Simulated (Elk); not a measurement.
# Sb2Au (Fm-3m) in Elk: a series of runs

One crystal, Sb2Au, is run at these levels: LDA, PBEsol; tasks: bands dos.

Program: Elk 11.2.3 (patched build). These are calculated values, not measurements. Logs are shortened: lines on timing, memory, paths and dates and some standing lists are left out, and cuts for length are marked.

### Step 1. Starting point

Symmetry: Fm-3m, No. 225, cubic system. The conventional cell has a = 6.656 Å, b = 6.656 Å, c = 6.656 Å, α = 90.00°, β = 90.00°, γ = 90.00°. Au (site symmetry m-3m) has 8 Sb at 2.88 Å as nearest neighbours. Sb (site symmetry -43m) has 4 Au at 2.88 Å as nearest neighbours.

### Step 2. Bands dos, LDA

Input file elk.in:

```
tasks
  0
  21
  10

xctype
  3

rgkmax
  8.0

gmaxvr
  14.0

lmaxapw
  9

lmaxo
  8

nrmtscf
  1.5

nempty
  8

epspot
  1e-06

epsengy
  1e-05

maxscl
  120

stype
  3

swidth
  0.001837466

wplot
  200 100 1
  -0.6 0.5

plot1d
  10 80
  0.0 0.0 0.0
  0.5 0.0 0.5
  0.5 0.25 0.75
  0.375 0.375 0.75
  0.0 0.0 0.0
  0.5 0.5 0.5
  0.625 0.25 0.625
  0.5 0.25 0.75
  0.5 0.5 0.5
  0.375 0.375 0.75

sppath
  './'

avec
  0.00000000000 6.28900854275 6.28900854275
  6.28900854275 0.00000000000 6.28900854275
  6.28900854275 6.28900854275 0.00000000000

atoms
  2
  'Au.in'
  1
  0.0000000000 0.0000000000 0.0000000000   0.000 0.000 0.000
  'Sb.in'
  2
  0.7500000000 0.7500000000 0.7500000000   0.000 0.000 0.000
  0.2500000000 0.2500000000 0.2500000000   0.000 0.000 0.000

ngridk
  6 6 6
```

Input file Au.in:

```
 'Au'                                       : spsymb
 'gold'                                     : spname
  -79.0000                                  : spzn
   359048.0562                              : spmass
  0.225018E-06    2.6500    44.0868    700    : rminsp, rmt, rmaxsp, nrmt
  22                                        : nstsp
   1   0   1   2.00000  T                   : nsp, lsp, ksp, occsp, spcore
   2   0   1   2.00000  T
   2   1   1   2.00000  T
   2   1   2   4.00000  T
   3   0   1   2.00000  T
   3   1   1   2.00000  T
   3   1   2   4.00000  T
   3   2   2   4.00000  T
   3   2   3   6.00000  T
   4   0   1   2.00000  T
   4   1   1   2.00000  T
   4   1   2   4.00000  T
   4   2   2   4.00000  T
   4   2   3   6.00000  T
   4   3   3   6.00000  F
   4   3   4   8.00000  F
   5   0   1   2.00000  T
   5   1   1   2.00000  F
   5   1   2   4.00000  F
   5   2   2   4.00000  F
   5   2   3   6.00000  F
   6   0   1   1.00000  F
   1                                        : apword
    0.1500   0  F                           : apwe0, apwdm, apwve
   0                                        : nlx
   7                                        : nlorb
   0   2                                    : lorbl, lorbord
    0.1500   0  F                           : lorbe0, lorbdm, lorbve
    0.1500   1  F
   1   2                                    : lorbl, lorbord
    0.1500   0  F                           : lorbe0, lorbdm, lorbve
    0.1500   1  F
   2   2                                    : lorbl, lorbord
    0.1500   0  F                           : lorbe0, lorbdm, lorbve
    0.1500   1  F
   3   2                                    : lorbl, lorbord
    0.1500   0  F                           : lorbe0, lorbdm, lorbve
    0.1500   1  F
   3   2                                    : lorbl, lorbord
    0.1500   0  F                           : lorbe0, lorbdm, lorbve
   -2.9275   0  T
   1   2                                    : lorbl, lorbord
    0.1500   0  F                           : lorbe0, lorbdm, lorbve
   -2.0422   0  T
   2   2                                    : lorbl, lorbord
    0.1500   0  F                           : lorbe0, lorbdm, lorbve
   -0.2406   0  T
```

Input file Sb.in:

```
 'Sb'                                       : spsymb
 'antimony'                                 : spname
  -51.0000                                  : spzn
   221954.9021                              : spmass
  0.280056E-06    2.4600    44.3358    600    : rminsp, rmt, rmaxsp, nrmt
  17                                        : nstsp
   1   0   1   2.00000  T                   : nsp, lsp, ksp, occsp, spcore
   2   0   1   2.00000  T
   2   1   1   2.00000  T
   2   1   2   4.00000  T
   3   0   1   2.00000  T
   3   1   1   2.00000  T
   3   1   2   4.00000  T
   3   2   2   4.00000  T
   3   2   3   6.00000  T
   4   0   1   2.00000  T
   4   1   1   2.00000  T
   4   1   2   4.00000  T
   4   2   2   4.00000  F
   4   2   3   6.00000  F
   5   0   1   2.00000  F
   5   1   1   1.00000  F
   5   1   2   2.00000  F
   1                                        : apword
    0.1500   0  F                           : apwe0, apwdm, apwve
   0                                        : nlx
   5                                        : nlorb
   0   2                                    : lorbl, lorbord
    0.1500   0  F                           : lorbe0, lorbdm, lorbve
    0.1500   1  F
   1   2                                    : lorbl, lorbord
    0.1500   0  F                           : lorbe0, lorbdm, lorbve
    0.1500   1  F
   2   2                                    : lorbl, lorbord
    0.1500   0  F                           : lorbe0, lorbdm, lorbve
    0.1500   1  F
   2   2                                    : lorbl, lorbord
    0.1500   0  F                           : lorbe0, lorbdm, lorbve
   -1.2137   0  T
   0   2                                    : lorbl, lorbord
    0.1500   0  F                           : lorbe0, lorbdm, lorbve
   -0.4804   0  T
```

Potentials or basis: APW+lo.

Run with:

```bash
> OMP_NUM_THREADS=4 elk
```

INFO.OUT:

```text
┌─────────────────────────┐
│ Elk code version 11.2.3 │
└─────────────────────────┘

All units are atomic (Hartree, Bohr, etc.)

┌─────────────────────────────────────────────────┐
│ Ground-state run starting from atomic densities │
└─────────────────────────────────────────────────┘

Lattice vectors :
   0.000000000       6.289008543       6.289008543
   6.289008543       0.000000000       6.289008543
   6.289008543       6.289008543       0.000000000

Reciprocal lattice vectors :
 -0.4995370307      0.4995370307      0.4995370307
  0.4995370307     -0.4995370307      0.4995370307
  0.4995370307      0.4995370307     -0.4995370307

Unit cell volume      :    497.4810584
Brillouin zone volume :   0.4986123778

Muffin-tin inner radius fraction :   0.1000000000E-01

Nuclei treated as point charges

Species : 1 (Au)
 parameters loaded from : Au.in
 name : gold
 nuclear charge    :   -79.00000000
 electronic charge :    79.00000000
 atomic mass :    359048.0562
 muffin-tin radius :    2.650000000
 number of radial points in muffin-tin :   1049
 inner part over the whole radius :   0.9876309511E-02
 number on inner part of muffin-tin    :    759
 approximate nuclear radius :   0.1033733540E-03
 number of mesh points to nuclear radius :    411
 atomic positions (lattice), magnetic fields (Cartesian) :
  1 :   0.00000000  0.00000000  0.00000000    0.00000000  0.00000000  0.00000000

Species : 2 (Sb)
 parameters loaded from : Sb.in
 name : antimony
 nuclear charge    :   -51.00000000
 electronic charge :    51.00000000
 atomic mass :    221954.9021
 muffin-tin radius :    2.460000000
 number of radial points in muffin-tin :    897
 inner part over the whole radius :   0.9944007827E-02
 number on inner part of muffin-tin    :    645
 approximate nuclear radius :   0.8886795689E-04
 number of mesh points to nuclear radius :    338
 atomic positions (lattice), magnetic fields (Cartesian) :
  1 :  -0.25000000 -0.25000000 -0.25000000    0.00000000  0.00000000  0.00000000
  2 :   0.25000000  0.25000000  0.25000000    0.00000000  0.00000000  0.00000000

Total number of atoms per unit cell :    3
Total muffin-tin volume :    202.6683183
 ratio of muffin-tin to unit cell volume :   0.4073890149

Spin treatment :
 spin-unpolarised

Number of Bravais lattice symmetries :   48
Number of crystal symmetries         :   48
Crystal has inversion symmetry
Real symmetric eigensolver will be used

k-point grid :      6     6     6
k-point offset :    0.000000000       0.000000000       0.000000000
k-point set is reduced with full crystal symmetry group
Total number of k-points :       16

Muffin-tin radius times maximum |G+k| :    8.000000000
 using average radius
Maximum |G+k| for APW functions       :    3.170409511
Maximum (1/2)|G+k|²                   :    5.025748234
Maximum |G| for potential and density :    14.00000000
Constant for pseudocharge density :    9
 order of it for each species :   16  16
 order of it for pair densities of each species (exact exchange by exxq0 0: 18) :   14  12
Radial integration step length :    1

G-vector grid sizes :     40    40    40
Number of G-vectors :    23049

Maximum angular momentum used for
 APW functions            :    9
 outer part of muffin-tin :    8
 inner part of muffin-tin :    2

Total nuclear charge    :   -181.0000000
Total core charge       :    120.0000000
Total valence charge    :    61.00000000
Total excess charge     :    0.000000000
Total electronic charge :    181.0000000

Effective Wigner radius, rₛ :   0.8689666756

Number of empty states         :     24
Total number of valence states :     55
Total number of core states    :    120

Third-order local-orbitals added for an l without core states : T
Total number of local-orbitals :     68

Exchange-correlation functional :      3     0     0
 Perdew-Wang/Ceperley-Alder, Phys. Rev. B 45, 13244 (1992)
 gradient requirement :    0
 local density approximation (LDA)

Smearing type :    3
[... 16 lines left out ...]

Energies :
 Fermi                       :     0.17984655648067
 sum of occupied eigenvalues :     -19570.167909399
 electron kinetic            :      35526.274593787
 core electron kinetic       :      34354.031926108
 Coulomb                     :     -66835.857503376
 Coulomb potential           :     -54197.056864985
 nuclear-nuclear             :     -2824.6649209706
 electron-nuclear            :     -73881.453649186
 Madelung                    :     -39737.329070884
 xc potential                :     -899.38563820124
 exchange                    :     -666.75812988024
 correlation                 :     -18.055542114516
 electron entropic           :    -0.37324644015868E-03
 total energy                :     -31994.396954830

Density of states at Fermi energy :    34.78077061
 (states/Hartree/unit cell)

Estimated indirect band gap :   0.4139816171E-02
 from k-point 2 to k-point 14
Estimated direct band gap   :   0.8619039941E-02
 at k-point 1

Charges :
 core                        :    120.0000000
 valence                     :    61.00000000
 interstitial                :    6.046420856
 muffin-tins (core leakage)
  species : 1 (Au)
   atom 1                    :    77.56101661     (  0.2436191401E-03)
  species : 2 (Sb)
   atom 1                    :    48.69628127     (  0.1716686247E-02)
   atom 2                    :    48.69628127     (  0.1716686247E-02)
 total in muffin-tins        :    174.9535791
 total calculated charge     :    180.9964751
 total charge                :    181.0000000
 error                       :   0.3524871383E-02

┌─────────────────┐
│ Loop number : 2 │
└─────────────────┘

Energies :
 Fermi                       :     0.18063410428531
 sum of occupied eigenvalues :     -19570.243484222
 electron kinetic            :      35525.775104178
 core electron kinetic       :      34353.559238474
 Coulomb                     :     -66836.231674479
 Coulomb potential           :     -54196.508426083
 nuclear-nuclear             :     -2824.6649209706
 electron-nuclear            :     -73882.765101354
 Madelung                    :     -39737.977461437
 xc potential                :     -899.51016231751
 exchange                    :     -666.77834756391
 correlation                 :     -18.056101586902
 electron entropic           :    -0.36933751716814E-03
 total energy                :     -31995.291388789

Density of states at Fermi energy :    34.14050962
 (states/Hartree/unit cell)

Estimated indirect band gap :   0.4238232422E-02
 from k-point 2 to k-point 14
Estimated direct band gap   :   0.9408642475E-02
 at k-point 1

Charges :
 core                        :    120.0000000
 valence                     :    61.00000000
 interstitial                :    6.035717448
 muffin-tins (core leakage)
  species : 1 (Au)
   atom 1                    :    77.58045568     (  0.2428316581E-03)
  species : 2 (Sb)
   atom 1                    :    48.69191344     (  0.1716368606E-02)
   atom 2                    :    48.69191344     (  0.1716368606E-02)
 total in muffin-tins        :    174.9642826
 total calculated charge     :    180.9964767
 total charge                :    181.0000000
 error                       :   0.3523308404E-02

RMS change in Kohn-Sham potential (target) :   0.1749964763     (  0.1000000000E-05)
Absolute change in total energy (target)   :   0.8944339585     (  0.1000000000E-04)

[... 13 loops left out; their totals and residuals stand in TOTENERGY.OUT and RMSDVS.OUT ...]

┌──────────────────┐
│ Loop number : 16 │
└──────────────────┘

Energies :
 Fermi                       :     0.29927293075657
 sum of occupied eigenvalues :     -19555.134972745
 electron kinetic            :      35537.557535762
 core electron kinetic       :      34355.827006963
 Coulomb                     :     -66845.924400137
 Coulomb potential           :     -54183.247561781
 nuclear-nuclear             :     -2824.6649209706
 electron-nuclear            :     -73915.844212142
 Madelung                    :     -39754.300619247
 xc potential                :     -909.44494672667
 exchange                    :     -667.30707405933
 correlation                 :     -18.070645610618
 electron entropic           :    -0.40986880830239E-03
 total energy                :     -31993.744993914

Density of states at Fermi energy :    35.08753046
 (states/Hartree/unit cell)

Estimated indirect band gap :   0.3961279053E-02
 from k-point 2 to k-point 9
Estimated direct band gap   :   0.2053401167E-01
 at k-point 2

Charges :
 core                        :    120.0000000
 valence                     :    61.00000000
 interstitial                :    5.784793091
 muffin-tins (core leakage)
  species : 1 (Au)
   atom 1                    :    77.99413927     (  0.2193102455E-03)
  species : 2 (Sb)
   atom 1                    :    48.61053382     (  0.1668900360E-02)
   atom 2                    :    48.61053382     (  0.1668900360E-02)
 total in muffin-tins        :    175.2152069
 total calculated charge     :    180.9965915
 total charge                :    181.0000000
 error                       :   0.3408469466E-02

RMS change in Kohn-Sham potential (target) :   0.3255694310E-07 (  0.1000000000E-05)
Absolute change in total energy (target)   :   0.7549773727E-05 (  0.1000000000E-04)

Convergence targets achieved

┌──────────────────┐
│ Loop number : 17 │
└──────────────────┘

Energies :
 Fermi                       :     0.29927294215708
 sum of occupied eigenvalues :     -19555.134972078
 electron kinetic            :      35537.557537734
 core electron kinetic       :      34355.827008114
 Coulomb                     :     -66845.924401436
 Coulomb potential           :     -54183.247562364
 nuclear-nuclear             :     -2824.6649209706
 electron-nuclear            :     -73915.844214494
 Madelung                    :     -39754.300620254
 xc potential                :     -909.44494744800
 exchange                    :     -667.30707408821
 correlation                 :     -18.070645611145
 electron entropic           :    -0.40986884110394E-03
 total energy                :     -31993.744993270

Density of states at Fermi energy :    35.08753338
 (states/Hartree/unit cell)

Estimated indirect band gap :   0.3961278476E-02
 from k-point 2 to k-point 9
Estimated direct band gap   :   0.2053401201E-01
 at k-point 2

Charges :
 core                        :    120.0000000
 valence                     :    61.00000000
 interstitial                :    5.784793096
 muffin-tins (core leakage)
  species : 1 (Au)
   atom 1                    :    77.99413928     (  0.2193102407E-03)
  species : 2 (Sb)
   atom 1                    :    48.61053381     (  0.1668900346E-02)
   atom 2                    :    48.61053381     (  0.1668900346E-02)
 total in muffin-tins        :    175.2152069
 total calculated charge     :    180.9965915
 total charge                :    181.0000000
 error                       :   0.3408469447E-02

┌──────────────────────────────┐
│ Self-consistent loop stopped │
└──────────────────────────────┘

Warning : core states of species 1 leak from the muffin-tin :   0.2193102407E-03

Warning : core states of species 2 leak from the muffin-tin :   0.1668900346E-02

Wrote STATE.OUT
```

Run time: 18 s. Hardware: 4 threads of Arm Neoverse V1, shared host; peak memory 0.29 GiB.

Results:

```
Free energy                          : -870594.1525 eV
Band gap along the path              : none (metal or under the smearing width)
Density of states at the Fermi level : 1.29 states/eV per cell
```

Levels at the corners of the path, in eV from the Fermi level:
```csv
point,band 28,band 29,band 30,band 31,band 32,band 33
Γ,-0.34,-0.34,-0.34,0.46,0.46,0.46
X,-4.70,-4.70,-3.77,0.32,3.58,3.58
W,-5.29,-4.11,-0.72,-0.72,2.01,3.14
K,-4.93,-3.93,-2.54,1.51,1.58,2.13
Γ,-0.34,-0.34,-0.34,0.46,0.46,0.46
L,-2.49,-2.45,-2.45,-1.62,0.16,0.16
U,-4.93,-3.93,-2.54,1.51,1.58,2.13
W,-5.29,-4.11,-0.72,-0.72,2.01,3.14
L,-2.49,-2.45,-2.45,-1.62,0.16,0.16
K,-4.93,-3.93,-2.54,1.51,1.58,2.13
```

States per cell in windows of 1 eV (zero at the Fermi level; states under -8 eV left out):
```csv
from (eV),total,Au1_d,Sb2_p,Sb3_p,Au1_p,Au1_s,Sb2_d
-8.0,0.37,0.06,0.03,0.03,0.00,0.07,0.00
-7.0,4.32,2.49,0.26,0.26,0.03,0.17,0.01
-6.0,5.18,3.97,0.10,0.10,0.03,0.12,0.02
-5.0,1.85,0.99,0.10,0.10,0.06,0.08,0.01
-4.0,1.53,0.37,0.18,0.18,0.11,0.05,0.01
-3.0,1.40,0.26,0.19,0.19,0.10,0.02,0.01
-2.0,1.38,0.25,0.19,0.19,0.08,0.01,0.01
-1.0,1.15,0.13,0.18,0.18,0.04,0.05,0.01
0.0,1.62,0.23,0.26,0.26,0.03,0.09,0.02
1.0,2.45,0.21,0.45,0.45,0.04,0.16,0.03
2.0,1.86,0.09,0.37,0.37,0.03,0.14,0.03
3.0,1.10,0.05,0.23,0.23,0.05,0.06,0.02
4.0,0.95,0.03,0.04,0.04,0.11,0.03,0.04
5.0,1.58,0.04,0.09,0.09,0.17,0.07,0.07
6.0,1.28,0.04,0.07,0.07,0.16,0.02,0.06
7.0,2.54,0.07,0.11,0.11,0.30,0.03,0.15
```

Caveat: spin-orbit coupling is left out, which moves the levels of the heavy elements; some core charge leaks from the spheres.

(Continued in part 2 of 2.)
